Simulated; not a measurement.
BPO4:

```xyz
6
Lattice="-2.1660 2.1660 3.3200 2.1660 -2.1660 3.3200 2.1660 2.1660 -3.3200" Properties=species:S:1:pos:R:3 pbc="T T T"
P     0.0000    0.0000    0.0000
O     3.2057    0.5978   -0.8698
O     1.5682    1.0397    4.1898
O    -1.0397    1.5682    2.4502
O     0.5978    1.1263    0.8698
B     0.0000    2.1660    1.6600
```

| Quantity | Value |
| --- | --- |
| Program | unnamed code |
| Task | relaxation of cell and atoms |
| Functional | r2SCAN |
| Potentials or basis | built-in PAW |
| Cutoff | 500 eV (not typed: the program's choice for these potentials) |
| k mesh | 9 × 9 × 9 |
| Occupations | fermi-dirac, width 0.05 eV |
| Spin | no spin polarisation |

At the start: volume 10.38 Å³/atom.

Problem. How do energy, volume and symmetry change on relaxing?

Solution. It ends after 7 steps and the volume is 10.51 Å³/atom (+1.2 %); space group I-4 (No. 82, to 0.05 Å).

Step by step:
```csv
step,energy change (eV),largest force (eV/Å),volume (Å³)
1,0.0000,1.5928,62.30
2,-0.0628,0.7004,62.94
3,-0.0786,0.0899,63.16
4,-0.0794,0.0662,63.16
5,-0.0804,0.0217,63.11
6,-0.0804,0.0053,63.08
7,-0.0809,0.0054,63.08
```

Final structure:
```
P O B
1.0
    -2.17624    2.17624    3.32993
     2.17624   -2.17624    3.32993
     2.17624    2.17624   -3.32993
P O B
1 4 1
Direct
  0.00000 0.00000 0.00000
  0.01167 0.61452 0.87997
  0.86829 0.98833 0.60285
  0.73455 0.13171 0.12003
  0.38548 0.26545 0.39715
  0.75000 0.25000 0.50000
```

Caveat: the plane-wave basis is chosen anew once the cell has moved, so the energies of steps on either side of that aren't comparable; the PAW data sets come from PBE, with cores solved anew for the run's functional, which leaves a small shift of forces and pressure.

Time and hardware: the r2SCAN cell relaxation behind this (6 atoms in its input) took 4 min (wall time) on 2 threads of Intel Xeon at 2.5 GHz (Skylake/Cascade Lake), with a peak memory of 0.63 GiB. The command was `dft run input.yaml --threads 2 --pin off --max-ram 5632MiB --backend cpu --events-out ev --progress --plain --runs-dir out`. The host was shared with other jobs. The program was a development build.
